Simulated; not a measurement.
# From band curvature to drive current

Plane-wave DFT, PBE, scalar-relativistic PAW potentials, cutoff 420 eV, no spin-orbit coupling; no spin polarisation. Relaxed crystals whose conduction band edge is a single valley at Γ; masses by central differences along the Cartesian axes of the standard setting. A star marks a structure that wasn't matched here to a measured phase, so it may never have been made and needn't be stable; unstarred phases aren't always the most stable ones.

| crystal | gap (eV) | gap kind | m_x | m_y | m_z (mₑ) |
| --- | --- | --- | --- | --- | --- |
| MgO (Fm-3m) | 4.46 | direct | 0.337 | 0.337 | 0.337 |
| ZnS (F-43m) | 2.02 | direct | 0.168 | 0.168 | 0.168 |
| ZnO (P6_3mc) | 0.74 | direct | 0.137 | 0.137 | 0.138 |
| TiO₂ (P4_2/mnm) | 1.86 | direct | 1.16 | 1.16 | 0.577 |
| ZnSe (F-43m) | 1.15 | direct | 0.0906 | 0.0906 | 0.0906 |
| AlGaN₂ (P-4m2)* | 2.65 | direct | 0.218 | 0.218 | 0.281 |

Q: Take a film 5 nm thick, normal along z, current along x, at 300 K. Work out the injection velocity, the density-of-states capacitance and the confinement shift.

A: For a non-degenerate gas v_T = √(2k_BT/πm_x) = 5.38×10⁶ cm/s ÷ √(m_x/mₑ); one valley with both spins has C_Q = e²√(m_x m_y)/πħ² = 66.9 μF/cm² × √(m_x m_y)/mₑ; hard walls lift the first subband by ħ²π²/(2m_z t²) = 376 meV nm² ÷ (t² m_z/mₑ).
| crystal | v_T (10⁷ cm/s) | C_Q (μF/cm²) | shift (meV) |
| --- | --- | --- | --- |
| MgO (Fm-3m) | 0.93 | 22.5 | 45 |
| ZnS (F-43m) | 1.31 | 11.2 | 90 |
| ZnO (P6_3mc) | 1.45 | 9.2 | 109 |
| TiO₂ (P4_2/mnm) | 0.50 | 77.6 | 26 |
| ZnSe (F-43m) | 1.79 | 6.1 | 166 |
| AlGaN₂ (P-4m2)* | 1.15 | 14.6 | 54 |

Q: With a gate oxide of 1 nm equivalent thickness (3.45 μF/cm²), which gives the most current per gate overdrive in the ballistic limit?

A: The gate capacitance is the series value C_G = 1/(1/C_ox + 1/C_Q), and the current goes as C_G v_T: ZnSe (F-43m) 1.00, ZnO (P6_3mc) 0.93, ZnS (F-43m) 0.88, AlGaN₂ (P-4m2)* 0.82, MgO (Fm-3m) 0.71, TiO₂ (P4_2/mnm) 0.42 (relative). For an isotropic mass C_G v_T peaks where C_Q = C_ox, at about 0.05 mₑ. This measure doesn't part those within 10 % of the top value: ZnSe (F-43m), ZnO (P6_3mc). C_Q is the degenerate value and v_T the non-degenerate one; at high drain bias only forward-going states fill, which halves C_Q, while degeneracy raises the velocity, so values within about 10 % of each other aren't ranked. Scattering and the charge centroid are left out, and so are side valleys, which confinement lifts less and can make the lowest. Members with gaps over 3 eV here are hard to dope and contact. In oxides whose conduction band is of d states, electrons tend to self-trap as polarons, and the band mass says little. Semilocal functionals give gaps too small and so, as a rule, masses too light.

Cost: about 4.5 core-minutes for the runs cited, on AMD EPYC 9R45 (Zen 5), Arm Neoverse V1, Arm Neoverse V2 (shared hosts).